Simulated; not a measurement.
# Al2O3: melt and quench

This session takes Al2O3 and sets out to make an amorphous cell by melting and quenching in short dynamics.

All numbers below are computed with an electronic-structure code (DFT PBE, scalar-relativistic, plane waves, PAW).

2 further runs of the same task are left out: 2 set aside as unsound or not needed.

## Step 1: The structure to begin with

The cell holds 25 atoms (Al10O15): a = 6.180 Å, b = 6.550 Å, c = 6.817 Å, α = 96.24°, β = 86.56°, γ = 89.37°.

It is the last frame of an earlier stage of the same melt, run at 1400 K.

Structure file:

```xyz
25
Lattice="6.1766 0.0404 0.1958 0.0404 6.5397 -0.3646 0.1958 -0.3646 6.8043" Properties=species:S:1:pos:R:3 pbc="T T T"
Al    1.9765    1.3103    0.8641
Al    2.6014    5.5901    2.2092
Al    5.3290    5.5363    2.2765
Al    5.3298    5.5925    6.4016
Al    3.9261    3.7847    3.6903
Al    5.0770    2.3870    1.3238
Al    0.8952    0.4660    4.5782
Al    1.6887    3.9607    0.0300
Al    4.0330    1.4001    5.4577
Al    0.8100    3.8799    3.6040
O     2.1150    3.8196    2.3198
O     2.2899    3.4845    4.8598
O     3.3032    5.5060    0.5242
O     3.9488    5.5423    3.2588
O     2.1945    0.5365    5.6942
O     1.9160    0.8211    2.7151
O     0.6598    2.5271    0.5325
O     4.1581    1.9502    3.7476
O     3.4841    2.4794    0.5060
O     0.5982    5.6893    3.0875
O     5.0575    0.6427    1.5074
O     5.4598    3.7370    2.3267
O     0.5377    5.4020    0.2746
O     5.5581    4.2345    5.0106
O     5.6220    0.4875    5.6494
```

## Step 2: Stage at 300 K

One k point, a Fermi-Dirac width of 0.050 eV and a fixed cell.

The input, input.yaml:

```yaml
crystal:
  lattice:
    - [6.176618, 0.040383, 0.195782]
    - [0.040383, 6.539663, -0.364567]
    - [0.195782, -0.364567, 6.804297]
  atoms:
    - { symbol: Al, position: [0.3145704795, 0.2056040534, 0.1289521517] }
    - { symbol: Al, position: [0.4040636607, 0.8723612909, 0.3597908023] }
    - { symbol: Al, position: [0.845839355, 0.8612129995, 0.3563753274] }
    - { symbol: Al, position: [0.8263876121, 0.9038905038, 0.9654658952] }
    - { symbol: Al, position: [0.6140251334, 0.6060022828, 0.5571437396] }
    - { symbol: Al, position: [0.8134945753, 0.3706334408, 0.1910064458] }
    - { symbol: Al, position: [0.1228253266, 0.1081303824, 0.6751019959] }
    - { symbol: Al, position: [0.2685213204, 0.605606478, 0.0291241135] }
    - { symbol: Al, position: [0.625996895, 0.2547065065, 0.7977357077] }
    - { symbol: Al, position: [0.1093075954, 0.6238287177, 0.559936914] }
    - { symbol: O, position: [0.3269517641, 0.6023278935, 0.3637896335] }
    - { symbol: O, position: [0.3437009792, 0.5716777243, 0.7349607494] }
    - { symbol: O, position: [0.5258650353, 0.84466639, 0.1071614899] }
    - { symbol: O, position: [0.6175123827, 0.8719867917, 0.5078893333] }
    - { symbol: O, position: [0.3280276092, 0.1265171956, 0.8341882383] }
    - { symbol: O, position: [0.2966222351, 0.145933367, 0.3983066117] }
    - { symbol: O, position: [0.1012069511, 0.391165972, 0.0963014354] }
    - { symbol: O, position: [0.6536698379, 0.3248039708, 0.5493672218] }
    - { symbol: O, position: [0.559101861, 0.3800573787, 0.078642007] }
    - { symbol: O, position: [0.0751411832, 0.8973667889, 0.4996789628] }
    - { symbol: O, position: [0.8116658169, 0.1046219554, 0.2037907233] }
    - { symbol: O, position: [0.8690719749, 0.5854793884, 0.3483037376] }
    - { symbol: O, position: [0.0790022807, 0.8301543992, 0.082567093] }
    - { symbol: O, position: [0.8716880381, 0.6838308845, 0.7479496084] }
    - { symbol: O, position: [0.8837552018, 0.1143021227, 0.8109687375] }
  symmetry: { detect: false }
basis:
  ecutwfc: 420
kpoints:
  mp_grid: { grid: [1, 1, 1], shift: [0.0, 0.0, 0.0] }
hamiltonian:
  xc: pbe
scf:
  occupations: { method: fermi_dirac, width: 0.05 }
  lower_state_search: "off"
  convergence: { dr2_threshold: 1.0e-06 }
output:
  forces: true
  stress: true
md:
  timestep: 2.0
  n_steps: 250
  ensemble: nvt_langevin
  friction: 0.03
  temperature: 300.0
  initial_velocities: maxwell_boltzmann
  seed: 96412
```

Run with:

```
> dft run input.yaml --threads 2 --pin off --max-ram 5120MiB --backend cpu --events-out ev --progress --plain --runs-dir out
```

Log, shortened:

```text
Warning: scf.convergence.dr2_threshold = 1e-6 eV is looser than this run's default, which is 1e-7 eV or tighter. The error in the forces grows as the threshold's square root, so leave the key out unless less accurate forces are enough
Warning: output.stress: scf.convergence.dr2_threshold = 1e-6 eV is looser than the 2.5e-9 eV advised for a printed stress (1e-10 eV for each atom of the cell: 25). What an SCF threshold leaves in a stress goes as its square root, and in the free energy as the threshold itself, and one [...]
Warning: RAYON_NUM_THREADS=2 ignored (pool sized by the plan → 2); use --threads N
[...]
Pseudopotentials: kind: paw
Pseudopotential: Al, paw, valence charge 3, recommended cutoff 420 eV (normal), Al.paw
Pseudopotential: O, paw, valence charge 6, recommended cutoff 420 eV (normal), O.paw
Functional definition: PBE
[...]
Crystal: 25 atoms, lattice volume = 273.758 Å³
Basis set: ecut = 420 eV, 5339 PW (Γ), exchange–correlation on 90×90×96 points (8 copies of the dense FFT grid, shifted against one another)
Bands: 85, of which v1, the nominal top of the filled ones, is band 60 counted from 1 (59 counted from 0)
Symmetry: 1 space group operations
k-points: 1
[...]
SCF iter   1: F=—  HF=-13909.306126 eV  |F-HF|=—  |Δ(HF+E_count)|=         —  Δρ=6.93e-3  dr2=1.34e-1  ethr=1.77e-3  ⟨swp⟩=6.0  Hψ=376  notcnv=0  defer=9
[...]
md step     0: t =     0.00 fs  T =   288.0 K  F+E_penalty+E_count = -13909.28584810 eV  E_kin = 0.930672 eV  P_inst = -6.1331 GPa  (7 SCF iters)
[...]
md step     9: t =    18.00 fs  T =   604.2 K  F+E_penalty+E_count = -13910.85396094 eV  E_kin = 1.952488 eV  P_inst = -4.6641 GPa  (4 SCF iters)
[...]
md step    18: t =    36.00 fs  T =   527.2 K  F+E_penalty+E_count = -13911.78973557 eV  E_kin = 1.703546 eV  P_inst = -4.3518 GPa  (4 SCF iters)
[...]
md step    27: t =    54.00 fs  T =   532.6 K  F+E_penalty+E_count = -13912.14079944 eV  E_kin = 1.720973 eV  P_inst = -5.9292 GPa  (4 SCF iters)
[...]
md step    36: t =    72.00 fs  T =   374.1 K  F+E_penalty+E_count = -13912.17094721 eV  E_kin = 1.209041 eV  P_inst = -3.4224 GPa  (4 SCF iters)
md step    37: t =    74.00 fs  T =   356.8 K  F+E_penalty+E_count = -13912.21297627 eV  E_kin = 1.152962 eV  P_inst = -2.9093 GPa  (4 SCF iters)
md step    38: t =    76.00 fs  T =   410.2 K  F+E_penalty+E_count = -13912.23485951 eV  E_kin = 1.325680 eV  P_inst = -2.2919 GPa  (4 SCF iters)
```

## Step 3: The log goes on: Langevin dynamics at 300 K from the last frame before

The log, continued, shortened:

```text
md step    39: t =    78.00 fs  T =   368.0 K  F+E_penalty+E_count = -13912.24032464 eV  E_kin = 1.189279 eV  P_inst = -1.7984 GPa  (4 SCF iters)
[...]
md step    69: t =   138.00 fs  T =   409.5 K  F+E_penalty+E_count = -13912.33160791 eV  E_kin = 1.323444 eV  P_inst = -0.1653 GPa  (5 SCF iters)
[...]
md step    99: t =   198.00 fs  T =   297.1 K  F+E_penalty+E_count = -13912.70347913 eV  E_kin = 0.959950 eV  P_inst = 0.4625 GPa  (5 SCF iters)
[...]
md step   129: t =   258.00 fs  T =   308.8 K  F+E_penalty+E_count = -13912.76363175 eV  E_kin = 0.997939 eV  P_inst = -0.4966 GPa  (5 SCF iters)
[...]
md step   159: t =   318.00 fs  T =   278.1 K  F+E_penalty+E_count = -13913.39072048 eV  E_kin = 0.898721 eV  P_inst = 1.1586 GPa  (5 SCF iters)
md step   160: t =   320.00 fs  T =   243.9 K  F+E_penalty+E_count = -13913.32717375 eV  E_kin = 0.788192 eV  P_inst = 1.2899 GPa  (6 SCF iters)
```

## Step 4: The log goes on: Langevin dynamics at 300 K from the last frame before

The log, continued, shortened:

```text
md step   161: t =   322.00 fs  T =   218.9 K  F+E_penalty+E_count = -13913.29612179 eV  E_kin = 0.707272 eV  P_inst = 1.4092 GPa  (5 SCF iters)
[...]
md step   183: t =   366.00 fs  T =   300.3 K  F+E_penalty+E_count = -13913.44720660 eV  E_kin = 0.970318 eV  P_inst = 1.7037 GPa  (5 SCF iters)
[...]
md step   205: t =   410.00 fs  T =   365.4 K  F+E_penalty+E_count = -13913.53484694 eV  E_kin = 1.180826 eV  P_inst = 7.1370 GPa  (5 SCF iters)
[...]
md step   227: t =   454.00 fs  T =   300.4 K  F+E_penalty+E_count = -13913.19165206 eV  E_kin = 0.970903 eV  P_inst = 3.3892 GPa  (5 SCF iters)
[...]
md step   249: t =   498.00 fs  T =   334.7 K  F+E_penalty+E_count = -13913.35114913 eV  E_kin = 1.081436 eV  P_inst = 0.4714 GPa  (5 SCF iters)
[...]
md step   250: t =   500.00 fs  T =   328.6 K  F+E_penalty+E_count = -13913.32892891 eV  E_kin = 1.061985 eV  P_inst = 0.6224 GPa  (6 SCF iters)
SCF converged after 6 iterations
Free energy (F): -13913.328929 eV
[...]
E sigma→0 (E₀):  -13913.328929 eV
Fermi energy:    6.800160 eV
[...]
--- Forces (eV/Å), atoms counted from 1 ---
  atom   1  Al    -1.54129853    -0.59906553     0.97805257
  atom   2  Al     1.78370874    -2.22778549     0.85928937
  atom   3  Al    -1.29931223    -1.05168450    -0.33893334
  atom   4  Al    -0.42093634    -0.86616450    -2.24880844
  atom   5  Al    -0.35192225     0.17890202     0.84037169
  atom   6  Al     0.32909715     1.08491117     1.06998470
  atom   7  Al    -0.41230011     0.90558258     0.78370311
  atom   8  Al    -0.87770780     0.66770377     0.16641324
[...]
--- Stress (GPa, compression-positive) ---
       -2.221397      -7.613040      -1.803745
       -7.613090       2.987665      -9.703835
       -1.803741      -9.703833      -0.142209
  P = ⅓ Tr σ = 0.2080 GPa (2.080 kbar)
--- MD trajectory: 250 steps, t = 0.0 → 500.0 fs ---
  final state: T = 328.6 K   F+E_penalty+E_count = -13913.32892891 eV   E_kin = 1.061985 eV
```

Run time: 4.5 min. Hardware: 2 threads of AMD EPYC 7R43 (Zen 3), shared host; peak memory 0.43 GiB.

## Step 5: The trajectory

One step in 18; energies are changes from step 0; msd is the mean square displacement from the start, the centre of mass held:

| time (fs) | T (K) | potential energy change (meV/atom) | pressure (GPa) | msd O (Å²) | msd Al (Å²) |
| --- | --- | --- | --- | --- | --- |
| 0.0 | 288 | 0.0 | -6.1 | 0.000 | 0.000 |
| 36.0 | 527 | -100.2 | -4.4 | 0.039 | 0.028 |
| 72.0 | 374 | -115.4 | -3.4 | 0.082 | 0.058 |
| 108.0 | 367 | -127.1 | -1.3 | 0.124 | 0.051 |
| 144.0 | 395 | -122.7 | -0.1 | 0.132 | 0.064 |
| 180.0 | 232 | -141.9 | -1.7 | 0.115 | 0.074 |
| 216.0 | 329 | -129.4 | 0.7 | 0.133 | 0.080 |
| 252.0 | 342 | -136.9 | -1.7 | 0.198 | 0.086 |
| 288.0 | 245 | -157.6 | 1.0 | 0.264 | 0.120 |
| 324.0 | 230 | -161.3 | 1.5 | 0.332 | 0.098 |
| 360.0 | 290 | -165.7 | 2.3 | 0.314 | 0.103 |
| 396.0 | 314 | -169.6 | 4.7 | 0.333 | 0.129 |
| 432.0 | 304 | -158.1 | 5.5 | 0.377 | 0.136 |
| 468.0 | 313 | -154.3 | 2.8 | 0.321 | 0.108 |
| 500.0 | 329 | -161.7 | 0.6 | 0.293 | 0.111 |

time (fs), T (K) and a bar:
```
      0.0        288 ###
     22.0        583 ##############################
     44.0        488 #####################
     66.0        444 #################
     86.0        271 ##
    108.0        367 ##########
    130.0        425 ################
    152.0        387 ############
    174.0        301 ####
    196.0        302 ####
    218.0        284 ###
    240.0        471 ####################
    260.0        355 #########
    282.0        310 #####
    304.0        314 ######
    326.0        253 
    348.0        256 
    370.0        255 
    392.0        319 ######
    414.0        442 #################
    434.0        300 ####
    456.0        331 #######
    478.0        419 ###############
    500.0        329 #######
```

Pair distribution over the second half of the run:

| r (Å) | g O–O | g Al–O | g Al–Al |
| --- | --- | --- | --- |
| 0.68 | 0.00 | 0.00 | 0.00 |
| 0.84 | 0.00 | 0.00 | 0.00 |
| 1.00 | 0.00 | 0.00 | 0.00 |
| 1.16 | 0.00 | 0.00 | 0.00 |
| 1.32 | 0.00 | 0.00 | 0.00 |
| 1.48 | 0.00 | 0.00 | 0.00 |
| 1.64 | 0.00 | 1.55 | 0.00 |
| 1.80 | 0.00 | 6.83 | 0.00 |
| 1.96 | 0.00 | 2.85 | 0.00 |
| 2.12 | 0.00 | 0.29 | 0.00 |
| 2.28 | 0.18 | 0.14 | 0.00 |
| 2.44 | 1.41 | 0.22 | 0.00 |
| 2.60 | 2.41 | 0.17 | 0.62 |
| 2.76 | 2.15 | 0.24 | 1.49 |
| 2.92 | 1.93 | 0.43 | 1.50 |

First peaks of g(r) (not always the tallest), and, where a minimum follows, the mean number of second-named atoms round a first-named one up to the next minimum:

| pair | peak (Å) | height | minimum (Å) | neighbours |
| --- | --- | --- | --- | --- |
| O–O | 2.60 | 2.4 | - | - |
| Al–O | 1.80 | 6.8 | 2.20 | 4.3 |

## Step 6: Frames from the trajectory

Positions (Å) and forces (eV/Å):

```xyz
25
Lattice="6.177 0.040 0.196 0.040 6.540 -0.365 0.196 -0.365 6.804" Properties=species:S:1:pos:R:3:forces:R:3 pbc="T T T" time_fs=124.0 T=358 dE=-3.0133
Al    2.123    1.392    0.579    0.555    0.713    1.577
Al    2.560    5.674    2.023   -1.225    0.034   -0.341
Al    5.499    5.601    2.231    0.818    0.407   -0.171
Al    5.157    5.490    6.529   -0.338   -1.141   -1.915
Al    3.857    3.813    3.773   -0.239    0.659   -0.634
Al    5.268    2.220    1.219   -1.973    0.336    0.844
Al    0.972    0.579    4.770   -0.313   -0.617   -1.098
Al    1.618    4.080   -0.056    0.044    0.075    0.221
Al    3.975    1.180    5.190    0.489   -0.231    1.963
Al    0.566    3.903    3.706    1.351    1.061    0.299
O     2.143    3.953    2.578   -0.220    0.137   -0.227
O     1.683    3.386    5.035   -0.040   -0.463   -0.546
O     3.216    5.149    0.275   -0.994    0.659    0.521
O     3.918    5.550    3.077    1.239    0.452    0.922
O     2.438    0.335    5.679   -0.486    0.094    0.165
O     1.962    0.833    2.211    0.566   -0.734   -0.992
O     0.680    2.470    0.451    2.232   -0.141   -1.228
O     3.890    2.104    3.853    0.136   -0.066   -0.457
O     3.666    2.356    0.152   -0.152   -0.579   -0.152
O     0.706    5.861    3.182   -0.252   -0.750    0.109
O     4.920    0.505    1.581    0.519   -0.318   -0.703
O     5.460    3.583    2.573   -0.113    0.139   -0.435
O     0.227    5.123    0.375   -0.314    0.455    0.810
O     5.257    4.397    4.995   -0.706   -0.555    0.118
O     5.553    0.441    5.621   -0.585    0.377    1.349
25
Lattice="6.177 0.040 0.196 0.040 6.540 -0.365 0.196 -0.365 6.804" Properties=species:S:1:pos:R:3:forces:R:3 pbc="T T T" time_fs=250.0 T=355 dE=-3.4485
Al    2.192    1.440    0.758   -1.080    0.620    1.522
Al    2.616    5.606    2.073   -0.133    0.327   -0.004
Al    5.543    5.647    2.252    0.632    0.247   -0.540
Al    5.009    5.372    6.492   -0.075   -0.608   -0.988
Al    3.905    3.895    3.609    1.281   -2.881    1.482
Al    5.160    2.232    1.201    0.547   -0.797    1.155
Al    0.871    0.672    4.887   -0.955    0.159   -0.362
Al    1.433    4.016   -0.218   -0.173   -0.344    1.551
Al    3.907    1.164    5.344    0.434    1.376   -1.183
Al    0.574    3.920    3.767   -0.629   -0.627   -0.564
O     2.251    3.910    2.816   -0.330    1.412   -0.018
O     1.315    2.884    5.009   -0.338   -0.618   -0.071
O     3.052    5.109    0.346   -1.116    0.005   -0.260
O     4.030    5.654    3.174   -1.037   -0.054   -0.599
O     2.308    0.436    5.871    0.492   -0.677   -0.666
O     1.987    0.727    2.331   -0.329   -0.762   -0.387
O     0.708    2.480    0.656    1.629   -0.279   -1.148
O     4.072    2.050    3.891   -0.467    0.414    0.647
O     3.632    2.444    0.214   -0.372   -0.604    0.388
O     0.500    5.710    3.465    1.613    1.437   -0.485
O     4.863    0.412    1.542    0.084    1.166   -0.393
O     5.539    3.605    2.543   -1.311    0.681    0.172
O     0.102    5.064    0.363    0.583    0.021   -0.184
O     5.018    4.269    5.037    0.499    0.161    0.798
O     5.435    0.426    5.864    0.552    0.226    0.137
25
Lattice="6.177 0.040 0.196 0.040 6.540 -0.365 0.196 -0.365 6.804" Properties=species:S:1:pos:R:3:forces:R:3 pbc="T T T" time_fs=376.0 T=200 dE=-3.9438
Al    2.331    1.376    0.779   -1.035    0.757    0.509
Al    2.630    5.558    1.997   -0.706   -0.784    0.131
Al    5.657    5.942    2.225    0.657   -0.275   -0.120
Al    5.150    5.562    6.403    0.380   -1.866   -0.135
Al    3.969    3.818    3.765    0.167    0.259   -1.748
Al    5.325    2.327    1.436    0.096   -0.626   -1.439
Al    1.015    0.931    4.877    0.302   -0.663    0.246
Al    1.419    3.992   -0.192   -0.672   -0.768    1.315
Al    4.038    1.394    5.485   -0.367    0.400   -0.442
Al    0.631    3.964    3.793   -0.256    0.460   -0.927
O     2.215    4.040    2.915    0.481    0.043    0.284
O     1.279    2.811    4.989   -0.383   -0.072    0.455
O     2.765    5.141    0.218    0.200   -0.356   -0.298
O     4.127    5.458    2.836    0.960   -0.673    1.114
O     2.470    0.476    5.857    0.734   -0.208   -0.771
O     2.138    0.660    2.296   -0.794    0.532   -0.062
O     0.835    2.335    0.535    0.024    0.857    0.187
O     3.781    2.113    3.963    0.202   -0.755    1.235
O     3.722    2.468    0.389    0.551    0.348   -0.244
O     0.656    5.914    3.410   -0.160    0.378   -0.285
O     4.886    0.565    1.430    0.965   -0.286    0.525
O     5.690    3.304    2.803   -0.872    0.191    0.137
O     0.020    4.918    0.555   -0.465    0.861   -1.218
O     5.154    4.258    5.036    0.209    1.665    1.884
O     5.557    0.501    5.789   -0.216    0.582   -0.333
25
Lattice="6.177 0.040 0.196 0.040 6.540 -0.365 0.196 -0.365 6.804" Properties=species:S:1:pos:R:3:forces:R:3 pbc="T T T" time_fs=500.0 T=329 dE=-4.0431
Al    2.306    1.456    0.852   -1.541   -0.599    0.978
Al    2.402    5.557    2.072    1.784   -2.228    0.859
Al    5.612    5.854    2.301   -1.299   -1.052   -0.339
Al    5.181    5.438    6.535   -0.421   -0.866   -2.249
Al    3.938    3.705    3.622   -0.352    0.179    0.840
Al    5.315    2.203    1.180    0.329    1.085    1.070
Al    1.104    0.757    4.770   -0.412    0.906    0.784
Al    1.465    3.909   -0.148   -0.878    0.668    0.166
Al    4.020    1.222    5.492   -0.601    0.889   -0.583
Al    0.531    3.852    3.803   -0.722   -0.390   -0.193
O     2.163    3.926    3.006   -0.406    0.543   -0.310
O     1.120    2.685    5.064   -0.030   -0.256   -0.108
O     2.758    5.062    0.338    0.205    0.056    0.106
O     4.000    5.447    2.974    0.628    0.644   -0.854
O     2.461    0.403    5.917   -0.204   -0.134    0.080
O     1.992    0.666    2.381   -0.351    1.421   -0.787
O     0.869    2.500    0.753    0.817   -0.775   -0.453
O     3.725    1.993    4.035    0.233    0.229    0.440
O     3.676    2.473    0.379    0.902   -0.483   -0.351
O     0.606    5.833    3.414    0.528   -0.288   -0.070
O     5.062    0.487    1.479   -0.770    0.565    0.538
O     5.449    3.346    2.683    0.676   -0.283   -0.259
O     0.068    4.952    0.460    0.248   -0.136    0.557
O     5.068    4.290    5.094    0.359    0.204    0.110
O     5.537    0.475    5.868    1.278    0.103    0.027
```

## Step 7: Summary of the stages

Means over the second half of each stage, earlier sessions' stages included (the first, hottest stages at a lower cutoff are left out); the pressure holds its kinetic part:

| thermostat (K) | duration (fs) | mean T (K) | mean P (GPa) | mean potential energy over the last stage (meV/atom) | largest msd at the end (Å²) | wall time |
| --- | --- | --- | --- | --- | --- | --- |
| 4000 | 460 | 3997 | 8.1 | 564 | 2.35 | 5.3 min |
| 2600 | 360 | 2465 | 2.5 | 382 | 0.78 | 3.5 min |
| 1400 | 480 | 1309 | -3.5 | 173 | 0.25 | 4.3 min |
| 300 | 500 | 314 | 2.6 | 0 | 0.28 | 4.5 min |

## Step 8: Results

| quantity | value |
| --- | --- |
| 300 K: length | 250 steps of 2 fs |
| 300 K: temperature, first and last step | 288 and 329 K |
| 300 K: temperature, second half | mean 314 K, from 200 to 446 K |

**Reading.** Against a set 300 K the second half averages 314 K with a spread of 52 K (in equilibrium 25 atoms would scatter by about 49 K, over a far longer run). The set temperature drops by 3700 K in 1340 fs, about 3×10^15 K/s: far faster than any laboratory quench, and in so small a cell the end may be disordered or ordered by chance. A run of 500 fs with 25 atoms shows the motion but fixes no equilibrium value.
